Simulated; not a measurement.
**What DFT gives for K₂TiF₆**

```
F Ti K
1.0
     5.64818    0.00000    0.00000
    -2.82409    4.89146    0.00000
     0.00000    0.00000    4.60156
F Ti K
6 1 2
Cartesian
  -1.5024 4.1284 1.1228
  0.0000 1.5261 1.1228
  1.5024 4.1284 1.1228
  4.3265 0.7631 3.4788
  1.3217 0.7631 3.4788
  2.8241 3.3653 3.4788
  0.0000 0.0000 0.0000
  -0.0003 3.2611 3.2211
  2.8244 1.6303 1.3805
```

Level: PBE, with U_eff = 1.91 eV on Ti d (all-electron-ortho-atomic projectors), no spin polarisation; 420 eV; 5×5×6 Γ-centred mesh; fermi-dirac occupations (width 0.1 eV); the program, fixed geometry.

- Band edges: Within 0.7 eV of the edges, the states project mainly on F p (99 %) below the gap and on Ti d (82 %) and F p (16 %) above it.
- Charges: Bader charges in e: K +0.90, Ti +2.48, F -0.71. In the mean Ti gives up most and F takes most.
- Contacts: F–Ti at 1.89 Å: least valence density 0.76 e/Å³ and ELF 0.18 there. K–F at 2.72 Å: least valence density 0.09 e/Å³ and ELF 0.02 there, a closed-shell (ionic or weak) contact. Both are smooth PAW fields, read partly inside the augmentation spheres.
- Electronic structure: The gap on the k mesh is 4.87 eV; the mesh may miss the band edges, so the true gap of this level can be smaller.

Origin: a database entry at a rescaled volume. Caveats: an odd or shifted mesh can miss the band edges, so this level's true gap may be smaller.

The run behind this (9 atoms in its input) took 98 s of wall time on one thread (processor not recorded). The program was a development build.
